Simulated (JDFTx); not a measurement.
A run of JDFTx 1.7.0 (patched build) is set up as follows.

bands.in

```
lattice Hexagonal 6.6820715767 11.3459156523
coords-type Lattice
ion Se     0.6666666667     0.3333333333     0.7448000000 1
ion Se     0.3333333333     0.6666666667     0.2552000000 1
ion Ti     0.0000000000     0.0000000000     0.0000000000 1

ion-species pseudo/Se.upf
ion-species pseudo/Ti.upf
elec-cutoff 43 344
elec-ex-corr gga-PBE
elec-smearing Fermi 0.0018374661
elec-n-bands 30
electronic-minimize nIterations 30 energyDiffThreshold 1e-06
davidson-band-ratio 1.3
forces-output-coords Cartesian
include path.kpoints
symmetries none
fix-electron-density run.$VAR

dump-name bands.$VAR
dump End Ecomponents EigStats BandEigs Kpoints Forces
```

path.kpoints

```
kpoint +0.0000000000 +0.0000000000 +0.0000000000 0.020000000000
kpoint +0.0833333333 +0.0000000000 +0.0000000000 0.020000000000
kpoint +0.1666666667 +0.0000000000 +0.0000000000 0.020000000000
kpoint +0.2500000000 +0.0000000000 +0.0000000000 0.020000000000
kpoint +0.3333333333 +0.0000000000 +0.0000000000 0.020000000000
kpoint +0.4166666667 +0.0000000000 +0.0000000000 0.020000000000
kpoint +0.5000000000 +0.0000000000 +0.0000000000 0.020000000000
kpoint +0.4444444444 +0.1111111111 +0.0000000000 0.020000000000
kpoint +0.3888888889 +0.2222222222 +0.0000000000 0.020000000000
kpoint +0.3333333333 +0.3333333333 +0.0000000000 0.020000000000
kpoint +0.2916666667 +0.2916666667 +0.0000000000 0.020000000000
kpoint +0.2500000000 +0.2500000000 +0.0000000000 0.020000000000
kpoint +0.2083333333 +0.2083333333 +0.0000000000 0.020000000000
kpoint +0.1666666667 +0.1666666667 +0.0000000000 0.020000000000
kpoint +0.1250000000 +0.1250000000 +0.0000000000 0.020000000000
kpoint +0.0833333333 +0.0833333333 +0.0000000000 0.020000000000
kpoint +0.0416666667 +0.0416666667 +0.0000000000 0.020000000000
kpoint +0.0000000000 +0.0000000000 +0.0000000000 0.020000000000
kpoint +0.0000000000 +0.0000000000 +0.1666666667 0.020000000000
kpoint +0.0000000000 +0.0000000000 +0.3333333333 0.020000000000
kpoint +0.0000000000 +0.0000000000 +0.5000000000 0.020000000000
kpoint +0.0714285714 +0.0000000000 +0.5000000000 0.020000000000
kpoint +0.1428571429 +0.0000000000 +0.5000000000 0.020000000000
kpoint +0.2142857143 +0.0000000000 +0.5000000000 0.020000000000
kpoint +0.2857142857 +0.0000000000 +0.5000000000 0.020000000000
kpoint +0.3571428571 +0.0000000000 +0.5000000000 0.020000000000
kpoint +0.4285714286 +0.0000000000 +0.5000000000 0.020000000000
kpoint +0.5000000000 +0.0000000000 +0.5000000000 0.020000000000
kpoint +0.4583333333 +0.0833333333 +0.5000000000 0.020000000000
kpoint +0.4166666667 +0.1666666667 +0.5000000000 0.020000000000
kpoint +0.3750000000 +0.2500000000 +0.5000000000 0.020000000000
kpoint +0.3333333333 +0.3333333333 +0.5000000000 0.020000000000
kpoint +0.2962962963 +0.2962962963 +0.5000000000 0.020000000000
kpoint +0.2592592593 +0.2592592593 +0.5000000000 0.020000000000
kpoint +0.2222222222 +0.2222222222 +0.5000000000 0.020000000000
kpoint +0.1851851852 +0.1851851852 +0.5000000000 0.020000000000
kpoint +0.1481481481 +0.1481481481 +0.5000000000 0.020000000000
kpoint +0.1111111111 +0.1111111111 +0.5000000000 0.020000000000
kpoint +0.0740740741 +0.0740740741 +0.5000000000 0.020000000000
kpoint +0.0370370370 +0.0370370370 +0.5000000000 0.020000000000
kpoint +0.0000000000 +0.0000000000 +0.5000000000 0.020000000000
kpoint +0.5000000000 +0.0000000000 +0.5000000000 0.020000000000
kpoint +0.5000000000 +0.0000000000 +0.3750000000 0.020000000000
kpoint +0.5000000000 +0.0000000000 +0.2500000000 0.020000000000
kpoint +0.5000000000 +0.0000000000 +0.1250000000 0.020000000000
kpoint +0.5000000000 +0.0000000000 +0.0000000000 0.020000000000
kpoint +0.3333333333 +0.3333333333 +0.0000000000 0.020000000000
kpoint +0.3333333333 +0.3333333333 +0.1666666667 0.020000000000
kpoint +0.3333333333 +0.3333333333 +0.3333333333 0.020000000000
kpoint +0.3333333333 +0.3333333333 +0.5000000000 0.020000000000
```

Potentials or basis: PseudoDojo-SR-PBE-0.5-standard.

Run with:

```bash
$ jdftx -c 1 -i bands.in -o bands.out
```

**Question.** Estimate the band gap along the path.

**Answer.** None (metal or under the smearing width).

Levels at the corners of the path, in eV from the Fermi level:
| point | band 20 | band 21 | band 22 | band 23 | band 24 | band 25 |
| --- | --- | --- | --- | --- | --- | --- |
| Γ | 0.16 | 0.44 | 0.44 | 0.45 | 0.45 | 0.64 |
| M | -2.72 | -2.30 | -1.41 | 0.09 | 1.35 | 1.73 |
| K | -2.59 | -2.59 | -2.41 | 1.09 | 1.62 | 1.62 |
| Γ | 0.16 | 0.44 | 0.44 | 0.45 | 0.45 | 0.64 |
| A | -2.28 | 0.23 | 0.23 | 0.44 | 0.44 | 1.22 |
| L | -2.52 | -1.23 | -1.02 | -0.17 | 1.34 | 1.70 |
| H | -3.15 | -2.09 | -2.09 | 1.10 | 1.25 | 1.25 |
| A | -2.28 | 0.23 | 0.23 | 0.44 | 0.44 | 1.22 |
| L | -2.52 | -1.23 | -1.02 | -0.17 | 1.34 | 1.70 |
| M | -2.72 | -2.30 | -1.41 | 0.09 | 1.35 | 1.73 |
| K | -2.59 | -2.59 | -2.41 | 1.09 | 1.62 | 1.62 |
| H | -3.15 | -2.09 | -2.09 | 1.10 | 1.25 | 1.25 |

The PBE band structure behind this (3 atoms in its input) needed 96 s of wall time on one thread of Arm Neoverse V1. The host was shared, so the time is rough.
